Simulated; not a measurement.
## MgBr2, one structure, two calculations

Cell: a Materials Project structure (computed, not necessarily an observed phase), taken as it stands.

```
CELL_PARAMETERS angstrom
3.85747 0.00000 0.00000
-1.92873 3.34067 0.00000
0.00000 0.00000 6.40192
ATOMIC_POSITIONS crystal
Mg 0.00000 0.00000 0.00000
Br 0.33333 0.66667 0.23348
Br 0.66667 0.33333 0.76652
```

Atom numbers follow the list; atoms alike are taken as one site, whose name carries the number of the first.

First run. All values are calculated (DFT, PBE, plane waves and PAW, scalar-relativistic, 420 eV cutoff, Γ-centred 10×10×5 k-points, Fermi–Dirac smearing 0.01 eV), not measured.

```json
{"site": "Mg", "atom": "1", "V_zz (10²¹ V/m²)": "0.17", "η": "0.00"}
{"site": "Br", "atom": "2", "V_zz (10²¹ V/m²)": "-4.02", "η": "0.00"}
```

Second run. The same atoms and settings, except that the functional is r2SCAN and the cutoff is 500 eV.

Problem. Given the first result, estimate the second.

Solution. 

| site | atom | V_zz | η | change of V_zz |
| --- | --- | --- | --- | --- |
| Mg | 1 | 0.15 | 0.00 | -0.02 |
| Br | 2 | -3.80 | 0.00 | +0.22 |

The largest change of V_zz is on Br, from -4.02 to -3.80. In per cent, |V_zz| changes by -6 on Br (all sites that start above 0.5).

Time and hardware: of two timed runs behind this (inputs of 3 atoms), the shorter took 5.8 s of wall time and the longer 13 s, on one thread of Arm Neoverse V2. Launch command: `dft run input.yaml --threads 1 --pin off --max-ram 3072MiB --backend cpu --events-out ev --progress --plain --runs-dir out`. The hosts were shared with other jobs. The program was a development build.
